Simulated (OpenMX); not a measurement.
Write an ASE script for OpenMX 3.8.5 that does the following.

```
Task                : single point
Functional          : PBE
Dispersion          : D3(BJ)
Potentials or basis : OpenMX 2013 PBE set, Bi8.0-s3p2d2f1, O6.0-s2p2d1, grid cutoff 500 Ry
k mesh              : 7 × 7 × 7
Occupations         : fermi-dirac, width 0.05 eV
Spin                : no spin polarisation
Mixing scheme       : rmm-diisk
SCF threshold       : 1e-08 Ha
Solver              : band
Max SCF cycles      : 100
```

The structure of BiO lies in POSCAR:

```
BiO
1.0
    1.9998985427      1.1546419620      3.1223286876
   -1.9998985427      1.1546419620      3.1223286876
    0.0000000000     -2.3092839240      3.1223286876
Bi O
1 1
Direct
    0.0072720000      0.0072720000      0.0072720000
    0.2677280000      0.2677280000      0.2677280000
```

The cell comes from a database or a generator and needn't be the stable form of this composition.

These files were run (other wordings do the same):

run.py

```python
from ase.io import read
from ase.calculators.openmx import OpenMX
from ase.calculators.mixing import SumCalculator
from dftd3.ase import DFTD3

atoms = read('POSCAR')

def calculator():
    omx = OpenMX(
        label='BiO',
        command='openmx',
        nohup=True,
        xc='GGA-PBE',
        kpts=(7, 7, 7),
        system_currentdirectory='./',
        data_path='./DFT_DATA13',
        level_of_fileout=0,
        definition_of_atomic_species=[['Bi', 'Bi8.0-s3p2d2f1', 'Bi_PBE13'], ['O', 'O6.0-s2p2d1', 'O_PBE13']],
        atoms_speciesandcoordinates_unit='Ang',
        atoms_speciesandcoordinates=[['1', 'Bi', '0', '0', '0', 7.5, 7.5], ['2', 'O', '0', '0', '0', 3.0, 3.0]],
        scf_spinpolarization='off',
        scf_electronictemperature=580.226,
        scf_energycutoff=500.0,
        scf_maxiter=100,
        scf_eigenvaluesolver='band',
        scf_mixing_type='rmm-diisk',
        scf_init_mixing_weight=0.05,
        scf_min_mixing_weight=0.001,
        scf_max_mixing_weight=0.3,
        scf_mixing_history=25,
        scf_mixing_startpulay=8,
        scf_criterion=1e-08,
    )
    return SumCalculator([omx, DFTD3(method='pbe', damping='d3bj')])

atoms.calc = calculator()
print('stress_eV_A3', atoms.get_stress().round(8).tolist())
print('forces_eV_A', atoms.get_forces().round(6).tolist())
print('energy_eV', round(atoms.get_potential_energy(), 6))
print('dispersion_eV', round(atoms.calc.mixer.calcs[1].get_potential_energy(atoms), 6))
```

Potentials or basis: OpenMX 2013 PBE set, Bi8.0-s3p2d2f1, O6.0-s2p2d1, grid cutoff 500 Ry.

Command:

```sh
$ python run.py > run.log
```

Results of the run:

| Property | Result |
| --- | --- |
| Pressure | 1.2 GPa |
| Largest force | 0.032 eV/Å |
| Band gap on the k mesh | none (metal or under the smearing width) |
| Mulliken charges | Bi +0.35; O -0.35 e |
| Dispersion energy per atom | -0.265 eV |

Caveat: Mulliken charges move with the basis; spin-orbit coupling is left out, which moves the levels of the heavy elements; the basis of atomic orbitals isn't converged, which shifts pressures, moduli and gaps; an odd number of electrons without spin polarisation forces a metal; a magnetic or distorted state may lie lower; pairwise dispersion overbinds metals, which lowers pressure and volume.

It took 100 s on 1 thread of Arm Neoverse V2, on a shared host, peak memory 1.2 GiB.
